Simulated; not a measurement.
Crystal: BeSe.

```
CELL_PARAMETERS angstrom
0.00000 2.53500 2.53500
2.53500 0.00000 2.53500
2.53500 2.53500 0.00000
ATOMIC_POSITIONS crystal
Se 0.75000 0.75000 0.75000
Be 0.00000 0.00000 0.00000
```

Base run:

```yaml
Program: an electronic-structure code
Functional: r2SCAN
Potentials_or_basis: built-in PAW
Cutoff: "500 eV (not typed: the program's choice for these potentials)"
k_mesh: 9 × 9 × 9
Occupations: fermi-dirac, width 0.05 eV
Spin: no spin polarisation
```

Its results: band gap on the k mesh 3.09 eV, indirect (least direct gap 5.47 eV).

**Question.** After a change of settings the same cell gave: band gap on the k mesh 2.47 eV, indirect (least direct gap 4.49 eV). Which change was it?
A. functional from r2SCAN to LDA; cutoff from 500 eV (not typed: the program's choice for these potentials) to 420 eV (not typed: the program's choice for these potentials); occupations from fermi-dirac, width 0.05 eV to fixed
B. functional from r2SCAN to RPBE; cutoff from 500 eV (not typed: the program's choice for these potentials) to 420 eV (not typed: the program's choice for these potentials)
C. functional from r2SCAN to BLYP; cutoff from 500 eV (not typed: the program's choice for these potentials) to 420 eV (not typed: the program's choice for these potentials)
D. functional from r2SCAN to revPBE; cutoff from 500 eV (not typed: the program's choice for these potentials) to 420 eV (not typed: the program's choice for these potentials)

**Answer.** A.

Caveats: the k mesh misses the band edges, so the gap on the mesh is wider than the one along the path (some runs); odd divisions of the mesh miss points on the zone boundary, where band edges often lie, so the gap on the mesh can be too wide (some runs).

Runs at the PBE level aren't shown here.

Cost: 5 timed runs behind this (inputs of 2 atoms) needed 4.2 to 41 s of wall time each (median 4.8 s), on 2 threads of Intel Xeon at 2.5 GHz (Skylake/Cascade Lake). Among them: revPBE band structure, 4.2 s; BLYP band structure, 4.6 s; RPBE band structure, 4.8 s; r2SCAN band structure, 11 s. Launch command: `dft run input.yaml --threads 2 --pin off --max-ram 5632MiB --backend cpu --events-out ev --progress --plain --runs-dir out`. This isn't a like-for-like benchmark. The hosts were shared, so the times are rough. The program was a development build.
